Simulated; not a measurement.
LiPb under pressure

All numbers below come from DFT PBEsol, scalar-relativistic, plane waves, PAW. (420 eV cutoff, 12×12×12 k-mesh, Gaussian smearing of 0.10 eV, no spin polarisation)

The relaxed crystal:

```
CELL_PARAMETERS angstrom
3.51509 0.00000 0.00000
0.00000 3.51509 0.00000
0.00000 0.00000 3.51509
ATOMIC_POSITIONS crystal
Li 0.50000 0.50000 0.50000
Pb 0.00000 0.00000 0.00000
```

Cell and atoms are relaxed at each pressure within the symmetry of the start, at zero temperature, so transitions that lower the symmetry aren't seen. The k-mesh given is that at zero pressure and may differ at others.

Spin–orbit coupling is left out, which can shift energies with elements as heavy as these.

Problem. Give the structure at 3 GPa.

Solution.
```
CELL_PARAMETERS angstrom
3.43331 0.00000 0.00000
0.00000 3.43331 0.00000
0.00000 0.00000 3.43331
ATOMIC_POSITIONS crystal
Li 0.50000 0.50000 0.50000
Pb 0.00000 0.00000 0.00000
```
The structure is cubic, space group Pm-3m (No. 221). Conventional cell: a = 3.433 Å, b = 3.433 Å, c = 3.433 Å, α = 90.00°, β = 90.00°, γ = 90.00°. Li (site symmetry m-3m) has 8 Pb at 2.97 Å as nearest neighbours. Pb (site symmetry m-3m) has 8 Li at 2.97 Å as nearest neighbours.

Time and hardware: 7 of the runs behind this (inputs of 2 atoms) took 1.6 to 31 s of wall time each (median 23 s), on 1 to 4 threads of AMD EPYC 9R45 (Zen 5) or Arm Neoverse N1. Among them: PBEsol cell relaxation, 1.6 s on 4 threads. The hosts were shared with other jobs. The program was a development build.
